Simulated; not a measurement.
Na on a Zn site in ZnS, calculated

All numbers are calculated (PBEsol, collinear spin where a state has unpaired electrons to hold, no spin-orbit coupling; PAW set soft_2, 420 eV, k-mesh 2×2×2 shifted by half a step), not measured.

The relaxed host crystal (Kohn–Sham gap 2.09 eV over the whole zone):

```
CELL_PARAMETERS angstrom
0.00000 2.67807 2.67807
2.67807 0.00000 2.67807
2.67807 2.67807 0.00000
ATOMIC_POSITIONS crystal
Zn 0.00000 0.00000 0.00000
S 0.25000 0.25000 0.25000
```

Supercell of 32 atoms, rows of the matrix [[1,1,-3],[1,1,1],[1,-3,1]] times the cell vectors; Na on a Zn site at (0.000, 0.000, 0.000) in fractions of the cell above. Atoms are relaxed at the host's cell; charged cells sit in a uniform background.

Problem. How does the lattice relax around the defect, and where do the electrons go?

Solution. Distances from the Na atom (Å), by shell of the perfect crystal:

| shell | perfect crystal | charge 0 | charge -1 |
| --- | --- | --- | --- |
| 4 S | 2.32 | 2.56 | 2.53 |

| charge | moment of the cell (μB) | moment on Na (μB) | gap of the cell on the mesh (eV) | carriers |
| --- | --- | --- | --- | --- |
| 0 | 1.00 | 0.01 | 0.00 | in a band of the host or near its edge |
| -1 | 0.00 | 0.00 | 3.61 | none in the bands |

On this mesh the host's own supercell has a gap of 3.74 eV.

At charge 0 a carrier lies in a band of the host or at its edge (levels aligned by the semicore states), so it isn't shown to be bound to the defect (semilocal functionals spread carriers too far and can miss a bound one), and no level is taken from that state.

Problem. Where are the charge-transition levels, and which charge is stable?

Solution. No transition between neighbouring charges can be given. Lowest charge for a Fermi level at mid gap: -1, at the conduction band bottom: -1 (among the charges 0, -1). With the Fermi level at the valence band top the state -1 costs 1.63 eV, and 0.59 eV with the Fermi level at mid gap, which lies 1.04 eV above the valence band top; atoms are taken from and to the elements' standard states.

No formation energy is given for the neutral state, since the neutral cell holds a carrier in a band.

Caveats: semilocal functionals make gaps too small, which shifts levels too; small supercell, so energies and levels can be off by tenths of an eV; the atoms kept the symmetry of the start, so a distorted state could lie lower; the program doubts the potential alignment, as is usual in cells this small.

Run times: 6 of the runs behind this took 0.96 to 71 s of wall time each (median 5.6 s), on 8 threads of Arm Neoverse V1. Among them: PBEsol cell relaxation (2 atoms), 1.8 s; PBEsol single point (32 atoms), 5.4 s; PBEsol phonon run, 5.8 s; PBEsol relaxation (2 runs, 32 atoms), 26 to 71 s each. Launch command: `dft run input.yaml --threads 8 --pin off --max-ram 16384MiB --backend cpu --events-out ev --progress --plain --runs-dir out`. The times give a sense of scale, and aren't a controlled comparison. The machines were shared with other jobs. The program was a development build.
